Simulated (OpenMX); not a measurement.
Crystal: TiH2.

```
CELL_PARAMETERS angstrom
-1.59650 1.59650 2.13350
1.59650 -1.59650 2.13350
1.59650 1.59650 -2.13350
ATOMIC_POSITIONS crystal
Ti 0.00000 0.00000 0.00000
H 0.25000 0.75000 0.50000
H 0.75000 0.25000 0.50000
```

| Quantity | Value |
| --- | --- |
| Program | OpenMX 3.8.5 |
| Task | single point |
| Functional | PBE |
| Potentials or basis | OpenMX 2013 PBE set, Ti7.0-s3p2d1, H6.0-s2p1, grid cutoff 350 Ry |
| k mesh | 13 × 13 × 13 |
| Occupations | fermi-dirac, width 0.05 eV |
| Spin | no spin polarisation |

On this cell: pressure -3.1 GPa; largest force 0.006 eV/Å; band gap on the k mesh none (metal or under the smearing width).

The same run follows on a disturbed copy (atoms moved at random, drawn with an rms of 0.05 Å):

```xyz
3
Lattice="-1.5965 1.5965 2.1335 1.5965 -1.5965 2.1335 1.5965 1.5965 -2.1335" Properties=species:S:1:pos:R:3 pbc="T T T"
Ti   -0.0266   -0.0150    0.0369
H     1.5928    0.0201    1.1053
H     0.0207    1.6007    1.0660
```

**Question.** What changes?

**Answer.** The energy (extrapolated to zero smearing) moves by +4.4 meV/atom; pressure -2.9 GPa; largest force 0.404 eV/Å; band gap on the k mesh none (metal or under the smearing width).

Forces in eV/Å, atoms in the order of the input:
```
Ti   0.278  0.252 -0.150
H   -0.085 -0.162 -0.052
H   -0.193 -0.086  0.197
```

Caveats: the transition metal has a single d function, too few for pressures, volumes and moments; the basis of atomic orbitals isn't converged, which shifts pressures, moduli and gaps.

Timing: of two timed runs behind this (PBE single point; inputs of 3 atoms), the shorter took 74 s of wall time and the longer 75 s, on one thread of Arm Neoverse V2. Launch command: `openmx TiH2.dat -nt 1 > TiH2.std`. The hosts were shared with other jobs.
